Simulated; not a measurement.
What moves the field gradients of BaTiO₃?

Cell of run 1: a measured structure from the Crystallography Open Database (COD) (the entry's cell lengths or inner coordinates differ somewhat from later room-temperature determinations), atoms as given.

```cif
data_structure
_symmetry_space_group_name_H-M 'P 1'
_symmetry_Int_Tables_number 1
_cell_length_a 3.9998
_cell_length_b 3.9998
_cell_length_c 4.0180
_cell_angle_alpha 90.000
_cell_angle_beta 90.000
_cell_angle_gamma 90.000
_cell_volume 64.28
loop_
_atom_site_label
_atom_site_type_symbol
_atom_site_fract_x
_atom_site_fract_y
_atom_site_fract_z
_atom_site_occupancy
Ba1 Ba 0.00000 0.00000 0.00000 1
Ti2 Ti 0.50000 0.50000 0.49000 1
O3 O 0.50000 0.50000 0.01900 1
O4 O 0.50000 0.00000 0.51700 1
O5 O 0.00000 0.50000 0.51700 1
```

Atom numbers follow the list; atoms alike are taken as one site, whose name carries the number of the first.

Relaxed positions (PBE, cell held):

```
CELL_PARAMETERS angstrom
3.99980 0.00000 0.00000
0.00000 3.99980 0.00000
0.00000 0.00000 4.01800
ATOMIC_POSITIONS crystal
Ba 0.00000 0.00000 0.00001
Ti 0.50000 0.50000 0.48564
O 0.50000 0.50000 0.02531
O 0.50000 0.00000 0.51602
O 0.00000 0.50000 0.51602
```

All runs are DFT with the program (plane waves and PAW, scalar-relativistic unless spin–orbit coupling is named, Γ-centred meshes, Fermi–Dirac smearing where given) in this cell.

Run 1: PBE, atoms as given; 420 eV, 6×6×6 k-points, smearing 0.02 eV.
Run 2: PBE, atoms relaxed; 420 eV, 6×6×6 k-points, smearing 0.02 eV.
Run 3: r2SCAN, at the relaxed atoms; 500 eV, 6×6×6 k-points, smearing 0.02 eV.

```
run   Ba V_zz (η)  O3 V_zz (η)  O4 V_zz (η)
  1  -0.26 (0.00)  2.01 (0.00)  2.74 (0.02)
  2  -0.70 (0.00)  1.58 (0.00)  2.80 (0.05)
  3             ?            ?            ?
```

V_zz in 10²¹ V/m²; 3 of the 4 sets of like atoms are followed.

(1) Estimate the row of run 3.

Answers

(1) Ba: -0.71 (0.00); O3: 1.98 (0.00); O4: 3.16 (0.02). It lies nearest to run 2, from whose tensors on these sites it differs by 0.40 at most (largest principal value of the difference, on O3). Taken one at a time, the positions of the atoms (as given or relaxed) move the tensors on these sites by up to 0.43 (largest principal value of the change, on Ba), the functional (r2SCAN with its higher cutoff) by 0.40 (O3).

Without spin–orbit coupling (the program notes it for Ba) the gradients can shift by some per cent, and by up to a factor of two, as the program warns. In run 1 the atoms aren't at the calculated equilibrium (largest force 0.31 eV/Å).

Cost: 3 timed runs behind this (inputs of 5 atoms) took 15 to 48 s of wall time each, on one thread of Arm Neoverse V1. Launch command: `dft run input.yaml --threads 1 --pin off --max-ram 3072MiB --backend cpu --events-out ev --progress --plain --runs-dir out`. The hosts were shared, and the program was a development build.
